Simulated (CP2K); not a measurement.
Wanted: the native input for a CP2K 2026.2 run.

```
Task                                : work function
Functional                          : PBE
Potentials or basis                 : POTENTIAL_UZH Ti GTH-PBE-q12, Ag GTH-PBE-q11; TZVP-MOLOPT-PBE-GTH basis
Density cutoff                      : 6123 eV
k mesh                              : 9 × 9 × 1
Occupations                         : fermi-dirac, width 0.05 eV
Spin                                : no spin polarisation
SCF solver                          : diagonalisation with k points
Quickstep method                    : GPW
EPS_DEFAULT                         : 1.0E-10
EPS_SCF                             : 1.0E-6
MAX_SCF                             : 100
SCF_GUESS                           : ATOMIC
k points reduced by the point group : yes
Mesh centred on Gamma               : yes
CHOLESKY                            : OFF
EPS_EIGVAL                          : 1.0E-7
MIXING METHOD                       : BROYDEN_MIXING
MIXING ALPHA                        : 0.2
NBUFFER                             : 8
NGRIDS                              : 5
Basis sets                          : Ti TZVP-MOLOPT-PBE-GTH-q12, Ag TZVP-MOLOPT-PBE-GTH-q11
Potentials                          : Ti GTH-PBE-q12 of POTENTIAL_UZH, Ag GTH-PBE-q11 of POTENTIAL_UZH
ADDED_MOS                           : [36]
MPI ranks                           : 2
REL_CUTOFF (Ry)                     : 60 Ry
MIXING BETA (1/bohr)                : 1.5 1/bohr
CUTOFF of the grids                 : 450 Ry
```

Ti2Ag, a slab with vacuum:

```
CELL_PARAMETERS angstrom
2.94533 0.00000 0.00000
0.00000 2.94533 0.00000
0.00000 0.00000 24.79599
ATOMIC_POSITIONS crystal
Ti 0.50000 0.50000 0.30247
Ti 0.00000 0.00000 0.37732
Ag 0.50000 0.50000 0.45911
Ti 0.00000 0.00000 0.54089
Ti 0.50000 0.50000 0.61575
Ag 0.00000 0.00000 0.69753
```

The cell isn't the ideal one: the (0 0 1) slab of Ti2Ag, cut from the database cell, not relaxed.

One way to write it, as run:

ti2ag_workfunction.inp

```
&GLOBAL
  PROJECT ti2ag_workfunction
  RUN_TYPE ENERGY_FORCE
  PRINT_LEVEL LOW
&END GLOBAL
&FORCE_EVAL
  METHOD QS
  &DFT
    BASIS_SET_FILE_NAME BASIS_MOLOPT_UZH
    POTENTIAL_FILE_NAME POTENTIAL_UZH
    &MGRID
      CUTOFF 450
      REL_CUTOFF 60
      NGRIDS 5
    &END MGRID
    &QS
      METHOD GPW
      EPS_DEFAULT 1.0E-10
    &END QS
    &KPOINTS
      SCHEME MONKHORST-PACK 9 9 1
      GAMMA_CENTERED T
      SYMMETRY T
      SYMMETRY_BACKEND SPGLIB
    &END KPOINTS
    &SCF
      SCF_GUESS ATOMIC
      EPS_SCF 1.0E-6
      MAX_SCF 100
      ADDED_MOS 36
      CHOLESKY OFF
      EPS_EIGVAL 1.0E-7
      &DIAGONALIZATION ON
        ALGORITHM STANDARD
      &END DIAGONALIZATION
      &MIXING ON
        METHOD BROYDEN_MIXING
        ALPHA 0.2
        BETA 1.5
        NBUFFER 8
      &END MIXING
      &SMEAR ON
        METHOD FERMI_DIRAC
        ELECTRONIC_TEMPERATURE 580.23
      &END SMEAR
    &END SCF
    &XC
      &XC_FUNCTIONAL PBE
      &END XC_FUNCTIONAL
    &END XC
    &PRINT
      &KPOINTS ON
      &END KPOINTS
      &MULLIKEN ON
      &END MULLIKEN
      &MO ON
        ENERGIES T
        OCCUPATION_NUMBERS T
        &EACH
          QS_SCF 0
        &END EACH
        ADD_LAST NUMERIC
      &END MO
      &LOWDIN ON
      &END LOWDIN
      &HIRSHFELD ON
        SHAPE_FUNCTION DENSITY
      &END HIRSHFELD
      &E_DENSITY_CUBE ON
        STRIDE 1
      &END E_DENSITY_CUBE
      &V_HARTREE_CUBE ON
        STRIDE 1
      &END V_HARTREE_CUBE
      &ELF_CUBE ON
        STRIDE 1
      &END ELF_CUBE
    &END PRINT
  &END DFT
  &SUBSYS
    &CELL
      A 2.9453282400 0.0000000000 0.0000000000
      B 0.0000000000 2.9453282400 0.0000000000
      C 0.0000000000 0.0000000000 24.7959886206
      PERIODIC XYZ
    &END CELL
    &COORD
      Ti  1.4726641200 1.4726641200 7.5000000000
      Ti  0.0000000000 0.0000000000 9.3561036312
      Ag  1.4726641200 1.4726641200 11.3840307506
      Ti  0.0000000000 0.0000000000 13.4119578700
      Ti  1.4726641200 1.4726641200 15.2680615012
      Ag  0.0000000000 0.0000000000 17.2959886206
    &END COORD
    &KIND Ti
      BASIS_SET TZVP-MOLOPT-PBE-GTH-q12
      POTENTIAL GTH-PBE-q12
    &END KIND
    &KIND Ag
      BASIS_SET TZVP-MOLOPT-PBE-GTH-q11
      POTENTIAL GTH-PBE-q11
    &END KIND
    &PRINT
      &ATOMIC_COORDINATES ON
      &END ATOMIC_COORDINATES
      &CELL ON
      &END CELL
      &SYMMETRY ON
      &END SYMMETRY
    &END PRINT
  &END SUBSYS
  &PRINT
    &FORCES ON
    &END FORCES
  &END PRINT
&END FORCE_EVAL
```

Potentials or basis: POTENTIAL_UZH Ti GTH-PBE-q12, Ag GTH-PBE-q11; TZVP-MOLOPT-PBE-GTH basis.

Command:

```console
$ OMP_NUM_THREADS=1 mpirun -n 2 cp2k.psmp -i ti2ag_workfunction.inp -o ti2ag_workfunction.out
```

It gave:

| Quantity | Value |
| --- | --- |
| Largest force | 0.478 eV/Å |
| Band gap on the k mesh | none (metal or under the smearing width) |
| Mulliken charges | Ti +0.00, +0.01, +0.02, -0.03; Ag -0.02, +0.02 e |
| Hirshfeld charges | Ti +0.01, -0.07, -0.06; Ag +0.13, +0.06 e |
| Work function of the upper face | 3.88 eV |
| Work function of the lower face | 3.97 eV |

Caveat: Mulliken charges move with the basis; the two faces differ and no dipole correction was set, so the vacuum level slopes; the basis of atomic orbitals isn't converged, which shifts pressures, moduli and gaps.

Wall time 2.3 min on 2 MPI ranks on Arm Neoverse V1, on a shared host.
